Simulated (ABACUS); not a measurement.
The system is NdAl.

```
Nd Al
1.0
     3.73000    0.00000    0.00000
     0.00000    3.73000    0.00000
     0.00000    0.00000    3.73000
Nd Al
1 1
Direct
  0.50000 0.50000 0.50000
  0.00000 0.00000 0.00000
```

| Quantity | Value |
| --- | --- |
| Program | ABACUS 3.10.1 |
| Task | single point |
| Functional | PBE |
| Potentials or basis | PseudoDojo NC SR 0.4.1 PBE standard, lanthanides 3+ (f in core) |
| Cutoff | 667 eV |
| Density cutoff | 2667 eV |
| Basis | plane waves |
| k mesh | 7 × 7 × 7 |
| Occupations | fermi-dirac, width 0.05 eV |
| Spin | collinear spin, ferromagnetic start |
| Starting moments | [1.0, 1.0] μB |

On this cell: largest force zero by symmetry; net moment 0.00 μB per cell; band gap on the k mesh none (metal or under the smearing width).

The same run follows on a disturbed copy (atoms moved at random, drawn with an rms of 0.05 Å):

```
CELL_PARAMETERS angstrom
3.73000 0.00000 0.00000
0.00000 3.73000 0.00000
0.00000 0.00000 3.73000
ATOMIC_POSITIONS crystal
Nd 0.50214 0.49241 0.50190
Al 0.00399 0.97348 0.00681
```

Task: What changes?

Result: The energy (extrapolated to zero smearing) moves by +4.1 meV/atom; largest force 0.225 eV/Å; net moment 0.00 μB per cell; band gap on the k mesh none (metal or under the smearing width).

Forces on the atoms (eV/Å):
```
Nd   0.021 -0.217  0.057
Al  -0.021  0.217 -0.057
```

Caveats: the magnetic or orbital state may not be the lowest; all typed moments are zero, and the program then starts from 1 μB on every atom; there are fewer bands than atomic start orbitals, so a level may be missed at k points of high symmetry; spin-orbit coupling is left out, which moves the levels of the heavy elements; the 4f electrons are frozen in the core as for a trivalent ion, so they carry no moment and show no levels.

Of two timed runs behind this (PBE single point; inputs of 2 atoms), the shorter needed 5.2 s of wall time and the longer 33 s, on 4 MPI ranks of AMD EPYC 7R43 (Zen 3). Launch command: `OMP_NUM_THREADS=1 mpirun -np 4 abacus > log`. The hosts were shared with other jobs.
